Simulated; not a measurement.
**Eigenvalues along a path: GeAs**

```
CELL_PARAMETERS angstrom
-1.85750 1.85750 2.91600
1.85750 -1.85750 2.91600
1.85750 1.85750 -2.91600
ATOMIC_POSITIONS crystal
Ge 0.00000 0.00000 0.00000
As 0.41400 0.41400 0.00000
```

The base volume is that of a database entry, so it needn't be at zero pressure; the structure needn't be the stable phase, at rest or compressed.

Level of theory: DFT with PBEsol, scalar-relativistic, in the program; a Γ-centred 14×14×14 k mesh, Fermi–Dirac smearing of 0.05 eV, no spin polarisation. LAPW: all electrons, basis error target 1 meV/atom.

Path points, in fractions of the reciprocal vectors: Γ (0.000, 0.000, 0.000), X (0.000, 0.000, 0.500), P (0.250, 0.250, 0.250), N (0.000, 0.500, 0.000), M (0.500, 0.500, -0.500), S (0.351, 0.649, -0.351), S0 (-0.351, 0.351, 0.351). The distance column jumps between branches of the path. Levels in eV from the Fermi level; bands 14 to 25, counted from the lowest band of the run. The gap is zero, the pressure -0.01 GPa.

```
# k(1/Å) point b14 b15 b16 b17 b18 b19 b20 b21 b22 b23 b24 b25
0.000 Γ -24.63 -24.62 -24.62 -24.61 -24.61 -14.03 -2.51 -0.92 -0.92 -0.89 4.04 4.35
0.171 - -24.63 -24.62 -24.62 -24.61 -24.61 -13.94 -3.30 -1.16 -1.12 0.08 3.96 4.15
0.342 - -24.63 -24.62 -24.62 -24.61 -24.60 -13.64 -4.38 -1.73 -1.69 1.61 2.87 3.65
0.513 - -24.63 -24.62 -24.62 -24.61 -24.60 -13.17 -5.31 -2.42 -2.39 0.70 3.06 3.70
0.683 - -24.64 -24.62 -24.61 -24.61 -24.60 -12.53 -6.02 -3.28 -2.99 -0.99 2.51 5.10
0.854 - -24.64 -24.62 -24.61 -24.61 -24.60 -11.80 -6.49 -4.38 -3.45 -2.13 2.09 6.01
1.025 - -24.64 -24.61 -24.61 -24.61 -24.60 -11.11 -6.69 -5.53 -3.74 -2.69 1.82 6.74
1.196 X -24.64 -24.61 -24.61 -24.61 -24.60 -10.80 -6.61 -6.17 -3.84 -2.85 1.73 7.07
1.273 - -24.64 -24.61 -24.61 -24.61 -24.60 -10.79 -6.66 -6.15 -3.89 -2.75 1.83 6.78
1.350 - -24.64 -24.61 -24.61 -24.61 -24.60 -10.77 -6.80 -6.09 -4.03 -2.47 2.09 6.11
1.427 - -24.64 -24.62 -24.61 -24.61 -24.60 -10.74 -6.98 -5.99 -4.24 -2.06 2.50 5.30
1.504 - -24.64 -24.62 -24.61 -24.61 -24.60 -10.71 -7.16 -5.86 -4.49 -1.58 3.03 4.48
1.581 - -24.64 -24.62 -24.61 -24.61 -24.60 -10.67 -7.32 -5.69 -4.75 -1.08 3.66 3.74
1.658 - -24.64 -24.62 -24.61 -24.61 -24.60 -10.65 -7.42 -5.49 -5.01 -0.66 3.18 4.36
1.735 P -24.64 -24.62 -24.61 -24.60 -24.60 -10.64 -7.45 -5.26 -5.26 -0.49 2.96 5.12
1.855 - -24.64 -24.62 -24.61 -24.60 -24.60 -10.70 -7.64 -5.11 -4.97 -0.54 2.81 5.26
1.976 - -24.64 -24.62 -24.61 -24.60 -24.60 -10.86 -8.03 -4.66 -4.29 -0.66 2.48 5.61
2.097 - -24.64 -24.62 -24.61 -24.60 -24.60 -11.07 -8.43 -3.99 -3.41 -0.78 2.13 5.91
2.218 - -24.64 -24.62 -24.61 -24.60 -24.60 -11.27 -8.77 -3.19 -2.46 -0.80 1.82 5.40
2.339 - -24.63 -24.62 -24.61 -24.60 -24.60 -11.44 -9.01 -2.45 -1.57 -0.47 1.59 4.28
2.459 - -24.63 -24.63 -24.61 -24.60 -24.60 -11.54 -9.17 -2.08 -0.75 0.29 1.47 3.18
2.580 N -24.63 -24.63 -24.61 -24.60 -24.60 -11.58 -9.22 -2.01 -0.24 0.64 1.67 2.61
2.723 - -24.63 -24.63 -24.61 -24.60 -24.60 -11.87 -8.81 -1.96 -0.32 0.67 1.86 2.42
2.867 - -24.63 -24.62 -24.62 -24.60 -24.60 -12.42 -7.90 -1.84 -0.50 0.72 2.32 2.32
3.010 - -24.63 -24.62 -24.62 -24.60 -24.60 -12.97 -6.78 -1.65 -0.67 0.72 2.45 2.94
3.153 - -24.63 -24.62 -24.62 -24.61 -24.60 -13.43 -5.56 -1.41 -0.79 0.57 2.80 3.57
3.296 - -24.63 -24.62 -24.62 -24.61 -24.60 -13.76 -4.31 -1.17 -0.87 0.18 3.31 4.06
3.440 - -24.63 -24.62 -24.62 -24.61 -24.61 -13.97 -3.15 -0.98 -0.91 -0.44 3.82 4.30
3.583 Γ -24.63 -24.62 -24.62 -24.61 -24.61 -14.03 -2.51 -0.92 -0.92 -0.89 4.04 4.35
3.737 - -24.63 -24.62 -24.62 -24.61 -24.61 -13.96 -3.11 -1.08 -1.08 -0.35 3.37 4.60
3.891 - -24.63 -24.62 -24.62 -24.60 -24.60 -13.73 -4.08 -1.49 -1.49 -0.08 2.89 5.06
4.045 - -24.63 -24.63 -24.62 -24.60 -24.60 -13.35 -5.09 -1.97 -1.97 -0.96 3.84 4.41
4.199 - -24.63 -24.63 -24.62 -24.60 -24.60 -12.84 -6.09 -2.41 -2.41 -2.03 3.87 5.40
4.352 - -24.63 -24.63 -24.62 -24.60 -24.60 -12.24 -7.06 -2.85 -2.75 -2.75 3.48 7.16
4.506 - -24.63 -24.63 -24.62 -24.60 -24.60 -11.67 -7.88 -3.34 -2.97 -2.97 3.23 8.20
4.660 M -24.63 -24.63 -24.62 -24.60 -24.60 -11.40 -8.24 -3.50 -3.04 -3.04 3.15 8.40
4.732 - -24.63 -24.63 -24.62 -24.60 -24.60 -11.38 -8.25 -3.82 -3.02 -2.73 3.24 8.24
4.804 - -24.63 -24.63 -24.62 -24.60 -24.60 -11.34 -8.28 -4.27 -2.96 -2.28 3.50 7.82
4.876 - -24.63 -24.63 -24.62 -24.60 -24.60 -11.28 -8.33 -4.70 -2.86 -1.85 3.93 7.26
4.947 - -24.63 -24.63 -24.62 -24.60 -24.60 -11.19 -8.42 -5.04 -2.72 -1.46 4.50 6.64
5.019 - -24.63 -24.63 -24.62 -24.60 -24.60 -11.09 -8.55 -5.29 -2.55 -1.09 5.17 6.01
5.091 - -24.63 -24.63 -24.62 -24.60 -24.60 -11.00 -8.72 -5.41 -2.33 -0.73 5.37 5.77
5.163 S -24.63 -24.63 -24.62 -24.60 -24.60 -10.94 -8.88 -5.42 -2.08 -0.38 4.76 5.66
6.440 S0 -24.63 -24.63 -24.62 -24.60 -24.60 -10.94 -8.88 -5.42 -2.08 -0.38 4.76 5.66
6.610 - -24.63 -24.63 -24.62 -24.60 -24.60 -11.15 -8.90 -5.09 -1.36 0.49 3.41 4.57
6.780 - -24.63 -24.63 -24.61 -24.60 -24.60 -11.81 -8.28 -4.43 -0.51 1.43 2.31 3.50
6.950 - -24.63 -24.62 -24.61 -24.61 -24.60 -12.55 -7.29 -3.58 0.15 1.74 2.43 2.54
7.119 - -24.63 -24.62 -24.62 -24.61 -24.60 -13.18 -6.09 -2.64 -0.05 1.63 2.35 3.34
7.289 - -24.63 -24.62 -24.62 -24.61 -24.60 -13.65 -4.74 -1.76 -0.50 0.75 3.37 3.79
7.459 - -24.63 -24.62 -24.62 -24.61 -24.61 -13.94 -3.37 -1.13 -0.81 -0.21 4.00 4.12
7.629 Γ -24.63 -24.62 -24.62 -24.61 -24.61 -14.03 -2.51 -0.92 -0.92 -0.89 4.04 4.35
```

Run time: the run behind this (2 atoms in its input) took 2.4 min of wall time on one thread of Arm Neoverse V1, with a peak memory of 0.76 GiB. The command was `dft run input.yaml --threads 1 --pin off --max-ram 2048MiB --backend cpu --events-out ev --progress --plain --runs-dir out`. The host was shared with other jobs. The program was a development build.
